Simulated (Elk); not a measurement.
An Elk run on LiPb with settings drawn from a wide range, so not all are converged; totals and levels move with the basis, and no second program has checked them. The calculation used Elk 11.2.3 with local patches, DFT, Wu-Cohen GGA, all-electron APW+lo, Dirac cores, scalar-relativistic bands. Elk's input is in atomic units.

Command: `OMP_NUM_THREADS=1 elk` The run took 5.8 min on 1 thread of Arm Neoverse N1, on a shared host, peak memory 0.14 GiB.

```
tasks
  0
  110
  115
  10

xctype
  26

rgkmax
  9

gmaxvr
  18

lmaxapw
  9

lmaxo
  7

lmaxi
  2

nrmtscf
  2.5

nempty
  4

epspot
  1e-07

epsengy
  0.0001

maxscl
  60

swidth
  0.004

stype
  3

lradstp
  2

mixtype
  3

hmaxvr
  6

nxoapwlo
  1

tforce
  .true.

autolinengy
  .true.

sppath
  './'

avec
  6.74319934179 0.00000000000 0.00000000000
  0.00000000000 6.74319934179 0.00000000000
  0.00000000000 0.00000000000 6.74319934179

atoms
  2
  'Li.in'
  1
  0.500000000000 0.500000000000 0.500000000000   0.000 0.000 0.000
  'Pb.in'
  1
  0.000000000000 0.000000000000 0.000000000000   0.000 0.000 0.000

ngridk
  6 6 6

wplot
  120 100 1
  -0.55 0.3
```

Muffin-tin radii in the species files: Pb 2.24, Li 1.44 bohr.

The cell comes from COD entry 1522614, which wasn't checked; take it as a given geometry. It is an old determination, and later ones may differ. The listed cell was then made from it by scaling, straining or moving an atom.

Question: What does the run give?

Answer: It did not converge (60 SCF iterations).
```
Warning(linengy): could not find 1 linearisation energies in s.c. loop 3
Warning(linengy): could not find 1 linearisation energies in s.c. loop 7
Warning(occupy): minimum eigenvalue less than minimum linearisation energy :   -20.85823140      -3.878400000
 for s.c. loop 7
Warning(rhonorm): total charge density incorrect for s.c. loop 7
 Calculated :    51.92632709
 Required   :    85.00000000
Warning(linengy): could not find 2 linearisation energies in s.c. loop 8
```
